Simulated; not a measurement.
Wanted: the native input for a run.

```yaml
Task: band structure
Functional: PBEsol
Potentials_or_basis: all-electron LAPW, inner shells corrected to Dirac's equation
Cutoff: 277 eV (chosen from the basis error)
Basis_error_allowed: 0.001 eV/atom
k_mesh: 9 × 9 × 9
Occupations: fermi-dirac, width 0.05 eV
Spin: collinear spin, ferromagnetic start
Starting_moments: "[0.6, 4.0] μB"
```

MnRh:

```
CELL_PARAMETERS angstrom
3.04400 0.00000 0.00000
0.00000 3.04400 0.00000
0.00000 0.00000 3.04400
ATOMIC_POSITIONS crystal
Rh 0.50000 0.50000 0.50000
Mn 0.00000 0.00000 0.00000
```

These files were run (other wordings do the same):

input.yaml

```yaml
crystal:
  lattice:
    - [3.044, 0.0, 0.0]
    - [0.0, 3.044, 0.0]
    - [0.0, 0.0, 3.044]
  atoms:
    - { symbol: Rh, position: [0.5, 0.5, 0.5], spin: 0.6 }
    - { symbol: Mn, position: [0.0, 0.0, 0.0], spin: 4.0 }
kpoints:
  mp_grid: { grid: [9, 9, 9] }
  band_path:
    path:
      - [0.0, 0.0, 0.0]
      - [0.0, 0.5, 0.0]
      - [0.5, 0.5, 0.0]
      - [0.0, 0.0, 0.0]
      - [0.5, 0.5, 0.5]
      - [0.0, 0.5, 0.0]
    npoints: 12
scf:
  occupations: { method: fermi_dirac, width: 0.05 }
hamiltonian:
  xc: pbesol
  pseudopotentials:
    kind: all_electron
    lapw: { basis_error: 0.001 }
    dirac_shells: { Mn: ["2p"], Rh: ["3p", "3d"] }
magnetization:
  spin_polarized: true
output:
  forces: true
  stress: true
  eigenvalues: true
```

Potentials or basis: all-electron LAPW, inner shells corrected to Dirac's equation.

Launch:

```sh
$ dft run input.yaml --threads 2 --pin off --max-ram 6144MiB --backend cpu --events-out ev --progress --plain --runs-dir out
```

Results of the run:

```json
{
 "Pressure": "-10.2 GPa",
 "Band gap along the path": "none (metal or under the smearing width)",
 "Net moment": "4.08 μB per cell",
 "Absolute moment": "4.13 μB per cell",
 "Site moments": "Rh +0.52; Mn +3.52 μB"
}
```

It took 15 s on 2 threads of Arm Neoverse V2, with other jobs on the host, peak memory 0.46 GiB.
